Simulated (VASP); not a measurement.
The system is CaGaSiH.

```
CELL_PARAMETERS angstrom
4.09110 0.00000 0.00000
-2.04555 3.54300 0.00000
0.00000 0.00000 4.76280
ATOMIC_POSITIONS crystal
Ca 0.33333 0.66667 0.00000
Ga 0.00000 0.00000 0.55680
Si 0.66667 0.33333 0.43370
H 0.00000 0.00000 0.92500
```

Base run:

| Property | Result |
| --- | --- |
| Program | VASP 6.6.1 |
| Functional | LDA |
| Potentials or basis | VASP PAW LDA potentials, release 64 (Ca_sv, Ga_d, Si, H) |
| Cutoff | 520 eV |
| k mesh | 12 × 12 × 8 |
| Occupations | gaussian, width 0.03 eV |
| Spin | no spin polarisation |

Its results: band gap on the k mesh 0.11 eV, indirect (least direct gap 1.25 eV); pressure -4.3 GPa; largest force 0.039 eV/Å.

Q: The run is repeated on the same cell with these changes: k mesh from 12 × 12 × 8 to 9 × 9 × 8; further incar settings from ALGO = Fast; EDIFF = 1e-06; NBANDS = 22 to ALGO = Fast; EDIFF = 1e-07; NBANDS = 22. What comes out?

A: Band gap on the k mesh 0.16 eV, indirect (least direct gap 1.25 eV); pressure -4.3 GPa; largest force 0.039 eV/Å.

Caveats: an odd mesh through Γ misses points on the zone boundary, where band edges often lie (some runs).

Not every run made on this cell is shown here.

Cost: of two timed runs behind this (LDA single point; inputs of 4 atoms), the shorter needed 2.7 min of wall time and the longer 3.4 min, on one MPI rank of Intel Xeon Platinum 8488C (Sapphire Rapids). Launch command: `mpirun -np 1 vasp_std > vasp.out`. The hosts were shared with other jobs, which can slow a run.
